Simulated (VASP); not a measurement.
# MgF2 (Sellaite) (P4_2/mnm) in VASP: single point with r2SCAN

Aim: the single point of MgF2 (Sellaite) with r2SCAN.

Everything below comes from runs of VASP 6.6.1. Logs are shortened: lines on timing, memory, paths and dates and some standing lists are left out, and cuts for length are marked.

### 1 The crystal as given

Symmetry: P4_2/mnm, No. 136, tetragonal system. The conventional cell has a = 4.625 Å, b = 4.625 Å, c = 3.052 Å, α = 90.00°, β = 90.00°, γ = 90.00°. Mg (site symmetry mmm) is surrounded by 6 F at 1.98 to 2.00 Å. F (site symmetry m2m) has 3 Mg at 1.98 to 2.00 Å as nearest neighbours.

### 2 Single point, r2SCAN

The input, POSCAR:

```
MgF2
1.0
    4.6250000000      0.0000000000      0.0000000000
    0.0000000000      4.6250000000      0.0000000000
    0.0000000000      0.0000000000      3.0520000000
Mg F
2 4
Direct
    0.5000000000      0.5000000000      0.5000000000
    0.0000000000      0.0000000000      0.0000000000
    0.8030000000      0.1970000000      0.5000000000
    0.6970000000      0.6970000000      0.0000000000
    0.1970000000      0.8030000000      0.5000000000
    0.3030000000      0.3030000000      0.0000000000
```

The input, INCAR.step1:

```
SYSTEM = MgF2
PREC = Accurate ; ENCUT = 520
ISMEAR = 0 ; SIGMA = 0.01
LREAL = .FALSE. ; LASPH = .TRUE.
NELM = 100 ; NBANDS = 25
GGA = PE ; ALGO = Normal
EDIFF = 1E-4 ; LWAVE = .TRUE.
LCHARG = .FALSE.
```

The input, INCAR.step2:

```
SYSTEM = MgF2
PREC = Accurate ; ENCUT = 520
EDIFF = 1E-7 ; ISMEAR = 0
SIGMA = 0.01 ; LREAL = .FALSE.
LASPH = .TRUE. ; NELM = 100
ALGO = Normal ; ISIF = 2
LWAVE = .FALSE. ; LCHARG = .FALSE.
METAGGA = R2SCAN ; LMIXTAU = .TRUE.
NBANDS = 25 ; ISTART = 1
```

The input, KPOINTS:

```
Automatic mesh
0
G
  4 4 6
  0 0 0
```

Potentials or basis: VASP PAW PBE potentials, release 64 (Mg, F).

The run is started by

```console
$ cat potpaw_PBE.64/Mg/POTCAR potpaw_PBE.64/F/POTCAR > POTCAR
$ cp INCAR.step1 INCAR
$ mpirun -np 1 vasp_std > vasp.out
$ cp INCAR.step2 INCAR
$ mpirun -np 1 vasp_std > vasp.out
```

OUTCAR:

```text
SYSTEM = MgF2
   PREC = Accurate
   ENCUT = 520
   EDIFF = 1E-7
   ISMEAR = 0
   LREAL = .FALSE.
   LASPH = .TRUE.
   NELM = 100
   ISIF = 2
   METAGGA = R2SCAN
   ISTART = 1

 ion  position               nearest neighbor table
   1  0.500  0.500  0.500-   3 1.98   5 1.98   4 2.00   6 2.00   4 2.00   6 2.00   2 3.61   2 3.61
                             2 3.61   2 3.61   2 3.61   2 3.61   2 3.61   2 3.61
   2  0.000  0.000  0.000-   4 1.98   6 1.98   5 2.00   3 2.00   3 2.00   5 2.00   1 3.61   1 3.61
                             1 3.61   1 3.61   1 3.61   1 3.61   1 3.61   1 3.61
   3  0.803  0.197  0.500-   1 1.98   2 2.00   2 2.00
   4  0.697  0.697  0.000-   2 1.98   1 2.00   1 2.00
   5  0.197  0.803  0.500-   1 1.98   2 2.00   2 2.00
   6  0.303  0.303  0.000-   2 1.98   1 2.00   1 2.00

  LATTYP: Found a simple tetragonal cell.
 ALAT       =     4.6250000000
 C/A-ratio  =     0.6598918919

  Lattice vectors:

 A1 = (   4.6250000000,   0.0000000000,   0.0000000000)
 A2 = (   0.0000000000,   4.6250000000,   0.0000000000)
 A3 = (   0.0000000000,   0.0000000000,   3.0520000000)

Analysis of symmetry for initial positions (statically):
=====================================================================
 Subroutine PRICEL returns:
 Original cell was already a primitive cell.

 Routine SETGRP: Setting up the symmetry group for a
 simple tetragonal supercell.

 Subroutine GETGRP returns: Found 16 space group operations
 (whereof  8 operations were pure point group operations)
 out of a pool of 16 trial point group operations.

The static configuration has the point symmetry D_2h.
 The point group associated with its full space group is D_4h.

Analysis of symmetry for dynamics (positions and initial velocities):
=====================================================================
 Subroutine PRICEL returns:
 Original cell was already a primitive cell.

 Routine SETGRP: Setting up the symmetry group for a
 simple tetragonal supercell.

 Subroutine GETGRP returns: Found 16 space group operations
 (whereof  8 operations were pure point group operations)
 out of a pool of 16 trial point group operations.

The dynamic configuration has the point symmetry D_2h.
 The point group associated with its full space group is D_4h.

 Subroutine INISYM returns: Found 16 space group operations
 (whereof  8 operations are pure point group operations),
 and found     1 'primitive' translations

----------------------------------------------------------------------------------------

                                     Primitive cell

  volume of cell :      65.2842

  direct lattice vectors                    reciprocal lattice vectors
     4.625000000  0.000000000  0.000000000     0.216216216  0.000000000  0.000000000
     0.000000000  4.625000000  0.000000000     0.000000000  0.216216216  0.000000000
     0.000000000  0.000000000  3.052000000     0.000000000  0.000000000  0.327653997

  length of vectors
     4.625000000  4.625000000  3.052000000     0.216216216  0.216216216  0.327653997

  position of ions in fractional coordinates (direct lattice)
     0.500000000  0.500000000  0.500000000
     0.000000000  0.000000000  0.000000000
     0.803000000  0.197000000  0.500000000
     0.697000000  0.697000000  0.000000000
     0.197000000  0.803000000  0.500000000
     0.303000000  0.303000000  0.000000000

  ion indices of the primitive-cell ions
   primitive index   ion index
                 1           1
                 2           2
                 3           3
                 4           4
                 5           5
                 6           6

----------------------------------------------------------------------------------------

 KPOINTS: Automatic mesh

Automatic generation of k-mesh.
 Grid dimensions read from file:
 generate k-points for:    4    4    6

 Generating k-lattice:

  Cartesian coordinates                     Fractional coordinates (reciprocal lattice)
     0.054054054  0.000000000  0.000000000     0.250000000  0.000000000  0.000000000
     0.000000000  0.054054054  0.000000000     0.000000000  0.250000000  0.000000000
     0.000000000  0.000000000  0.054609000     0.000000000  0.000000000  0.166666667

  Length of vectors
     0.054054054  0.054054054  0.054609000

  Shift w.r.t. Gamma in fractional coordinates (k-lattice)
     0.000000000  0.000000000  0.000000000

 Subroutine IBZKPT returns following result:
 ===========================================

 Found     24 irreducible k-points:

 Following reciprocal coordinates:
            Coordinates               Weight
  0.000000  0.000000  0.000000      1.000000
  0.250000  0.000000  0.000000      4.000000
  0.500000  0.000000  0.000000      2.000000
  0.250000  0.250000  0.000000      4.000000
  0.500000  0.250000  0.000000      4.000000
  0.500000  0.500000  0.000000      1.000000
[... 16 lines left out ...]
  0.500000  0.250000  0.500000      4.000000
  0.500000  0.500000  0.500000      1.000000
   k-points           NKPTS =     24   k-points in BZ     NKDIM =     24   number of bands    NBANDS=     25
   number of dos      NEDOS =    301   number of ions     NIONS =      6
   total plane-waves  NPLWV =  31104
   dimension x,y,z NGX =    36 NGY =   36 NGZ =   24
   dimension x,y,z NGXF=    72 NGYF=   72 NGZF=   48
   ions per type =               2   4
   NGX,Y,Z   is equivalent  to a cutoff of  12.94, 12.94, 13.07 a.u.
   NGXF,Y,Z  is equivalent  to a cutoff of  25.88, 25.88, 26.15 a.u.
 SYSTEM =  MgF2
   PREC   = accura    normal or accurate (medium, high low for compatibility)
   ISTART =      1    job   : 0-new  1-cont  2-samecut
   ICHARG =      0    charge: 1-file 2-atom 10-const
   ISPIN  =      1    spin polarized calculation?
   LNONCOLLINEAR =      F non collinear calculations
   LSORBIT =      F    spin-orbit coupling
   LASPH  =      T    aspherical Exc in radial PAW
   ENCUT  =  520.0 eV  38.22 Ry    6.18 a.u.   8.60  8.60  5.67*2*pi/ulx,y,z
   NELM   =    100;   NELMIN=  2; NELMDL=  0     # of ELM steps
   EDIFF  = 0.1E-06   stopping-criterion for ELM
   LREAL  =      F    real-space projection
   EDIFFG = 0.1E-05   stopping-criterion for IOM
   NSW    =      0    number of steps for IOM
   IBRION =     -1    ionic relax: 0-MD 1-quasi-New 2-CG
   NFREE  =      0    steps in history (QN), initial steepest desc. (CG)
   ISIF   =      2    stress and relaxation
   ISYM   =      2    0-nonsym 1-usesym 2-fastsym
   POTIM  = 0.5000    time-step for ionic-motion
   TEBEG  =    0.0;   TEEND  =   0.0 temperature during run
   PSTRESS=    0.0 pullay stress
   NELECT =      32.0000    total number of electrons
   NUPDOWN=      -1.0000    fix difference up-down
   EMIN   =  10.00;   EMAX   =-10.00  energy-range for DOS
   EFERMI =   0.00;   METHOD = LEGACY
   ISMEAR =     0;   SIGMA  =   0.01  broadening in eV -4-tet -1-fermi 0-gaus
   EFERMI_NEDOS =   21; number of points for ismear=-14 and -15
   IALGO  =     38    algorithm
   IMIX   =      4    mixing-type and parameters
     AMIX     =   0.40;   BMIX     =  1.00
     AMIX_MAG =   1.60;   BMIX_MAG =  1.00
  volume/ion in A,a.u.               =      10.88        73.43
  Fermi-wavevector in a.u.,A,eV,Ry     =   1.290790  2.439239 22.669184  1.666138
  Thomas-Fermi vector in A             =   2.422600
   LORBIT       =      0    0 simple, 1 ext, 2 COOP (PROOUT), +10 PAW based schemes
   METAGGA = R2SCAN    functional components
   LHFCALC =     F    Hartree Fock is set to
   AEXX    =    0.0000 exact exchange contribution
   IVDW    =     0    specifies the selected vdW correction
   LEPSILON=     F    determine dielectric tensor
   LRPA    =     F    only Hartree local field effects (RPA)
 non-spin polarized calculation
 Gauss-broadening in eV      SIGMA  =   0.01
  energy-cutoff  :      520.00
  volume of cell :       65.28
 maximum number of plane-waves:      1773
 NGX is ok and might be reduce to    36
   NGX = 17   NGY = 17   NGZ = 11

 number of electron      32.0000032 magnetization

 Free energy of the ion-electron system (eV)
  ---------------------------------------------------
  ext. energy  EPLUGINS =         0.00000000
  ---------------------------------------------------
  free energy    TOTEN  =       -43.83411751 eV

  energy without entropy =      -43.83411751  energy(sigma->0) =      -43.83411751

 E-fermi :  -1.7541     XC(G=0): -10.2419

 val. band max:       -1.8604994066   @ k =   0.0000   0.0000   0.0000
 cond. band min:       6.1418082982   @ k =   0.0000   0.0000   0.0000
 fundamental gap:      8.0023077048
 Fermi energy:        -1.7541486591

 k-point     1 :       0.0000    0.0000    0.0000
  band No.  band energies     occupation
      1     -23.7220      2.00000
      2     -22.9438      2.00000
      3     -22.9438      2.00000
      4     -22.8553      2.00000
      5      -5.8973      2.00000
      6      -4.3649      2.00000
[... 17 lines left out ...]
     24      17.9439      0.00000
     25      17.9439      0.00000

 k-point     2 :       0.2500    0.0000    0.0000
  band No.  band energies     occupation
      1     -23.6265      2.00000
      2     -23.1047      2.00000
      3     -22.9181      2.00000
      4     -22.8274      2.00000
      5      -5.6786      2.00000
      6      -4.5191      2.00000
[... 17 lines left out ...]
     24      17.4170      0.00000
     25      17.9957      0.00000

 k-point     3 :       0.5000    0.0000    0.0000
  band No.  band energies     occupation
      1     -23.3827      2.00000
      2     -23.3827      2.00000
      3     -22.8609      2.00000
      4     -22.8609      2.00000
      5      -5.1645      2.00000
      6      -5.1645      2.00000
[... 552 lines left out ...]
 k-point    23 :       0.5000    0.2500    0.5000
  band No.  band energies     occupation
      1     -23.0938      2.00000
      2     -23.0938      2.00000
      3     -22.9130      2.00000
      4     -22.9130      2.00000
      5      -5.3978      2.00000
      6      -5.3978      2.00000
[... 17 lines left out ...]
     24      14.8843      0.00000
     25      16.7281      0.00000

 k-point    24 :       0.5000    0.5000    0.5000
  band No.  band energies     occupation
      1     -23.0934      2.00000
      2     -23.0934      2.00000
      3     -22.9113      2.00000
      4     -22.9113      2.00000
      5      -5.5942      2.00000
      6      -5.5942      2.00000
[... 17 lines left out ...]
     24      14.3956      0.00000
     25      17.3743      0.00000

------------------------ aborting loop because EDIFF is reached ----------------------------------------

  FORCE on cell =-STRESS in cart. coord.  units (eV):
  Direction    XX          YY          ZZ          XY          YZ          ZX
  --------------------------------------------------------------------------------------
  -------------------------------------------------------------------------------------
  Total       -0.5817154     -0.5817154     -0.7163751      0.0000000      0.0000000      0.0000000
  in kB      -14.2762168    -14.2762168    -17.5809793      0.0000000      0.0000000      0.0000000
  external PRESSURE =     -15.3778043 kB  Pullay stress =       0.0000000 kB

 VOLUME and BASIS-vectors are now :
 -----------------------------------------------------------------------------
  energy-cutoff  :      520.00
  volume of cell :       65.28
      direct lattice vectors                 reciprocal lattice vectors
     4.625000000  0.000000000  0.000000000     0.216216216  0.000000000  0.000000000
     0.000000000  4.625000000  0.000000000     0.000000000  0.216216216  0.000000000
     0.000000000  0.000000000  3.052000000     0.000000000  0.000000000  0.327653997

 POSITION                                       TOTAL-FORCE (eV/Angst)
 -----------------------------------------------------------------------------------
      2.31250      2.31250      1.52600         0.000000      0.000000      0.000000
      0.00000      0.00000      0.00000         0.000000      0.000000      0.000000
      3.71387      0.91113      1.52600         0.007205     -0.007205      0.000000
      3.22363      3.22363      0.00000        -0.007205     -0.007205      0.000000
      0.91113      3.71387      1.52600        -0.007205      0.007205      0.000000
      1.40137      1.40137      0.00000         0.007205      0.007205      0.000000
 -----------------------------------------------------------------------------------
    total drift:                                0.000000     -0.000000     -0.000000

  FREE ENERGIE OF THE ION-ELECTRON SYSTEM (eV)
  ---------------------------------------------------
  free  energy   TOTEN  =       -43.8341175091 eV

  energy  without entropy=      -43.8341175091  energy(sigma->0) =      -43.83411751
```

It took 50 s on 1 thread of Intel Xeon 6975P-C (Granite Rapids), shared host; peak memory 0.19 GiB.

Results:

* Free energy: -43.8341 eV
* Pressure: -1.5 GPa
* Largest force: 0.010 eV/Å
* Band gap on the k mesh: 8.00 eV, direct

Forces in eV/Å, atoms in the order of the input:
```
Mg   0.000  0.000  0.000
Mg   0.000  0.000  0.000
F    0.007 -0.007  0.000
F   -0.007 -0.007  0.000
F   -0.007  0.007  0.000
F    0.007  0.007  0.000
```

Stress tensor (GPa, compression positive):
```
-1.43  0.00  0.00
 0.00 -1.43  0.00
 0.00  0.00 -1.76
```

Caveat: the PAW data sets were made with another functional, which shifts forces and pressure a little.
